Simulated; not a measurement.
What moves the gap on the k mesh of CuCl?

```xyz
2
Lattice="1.9053 1.1000 3.0543 -1.9053 1.1000 3.0543 0.0000 -2.2000 3.0543" Properties=species:S:1:pos:R:3 pbc="T T T"
Cu    0.0000    0.0000    0.1036
Cl    0.0000    0.0000    6.9244
```

Atom numbers follow the list: Cu1, Cl2.

Structure from Materials Project entry mp-22914 (possibly hypothetical), not relaxed further.

Theory: DFT, r2SCAN, all-electron LAPW, scalar-relativistic.

Sampling and basis: a Γ-centred 10×10×10 k mesh, Fermi–Dirac smearing of 0.03 eV, basis error target 1 meV/atom, no spin polarisation.

Semilocal functionals give too small gaps.

In this reference run the gap on the k mesh is 0.95 eV. Each change below is made alone, on the same k mesh, with fractional coordinates held unless an atom is moved; x, y and z are the Cartesian axes.

Problem. One change shifts the gap on the k mesh by -0.12 eV. Which?
A. no relativity
B. volume scaled by 1.03
C. functional pbe
D. volume scaled by 1.06
E. functional pbesol
F. volume scaled by 0.97

Solution. D. The others give: volume scaled by 1.03, -0.06 eV; volume scaled by 0.97, +0.07 eV; no relativity, +0.33 eV; functional pbe, -0.37 eV; functional pbesol, -0.48 eV.

Run times: 7 timed runs behind this (inputs of 2 atoms) took 28 to 60 s of wall time each (median 44 s), on one thread (processor not recorded). Launch command of the longest: `dft run input.yaml --threads 1 --pin off --max-ram 2048MiB --backend cpu --events-out ev --progress --plain --runs-dir out`. The program was a development build.
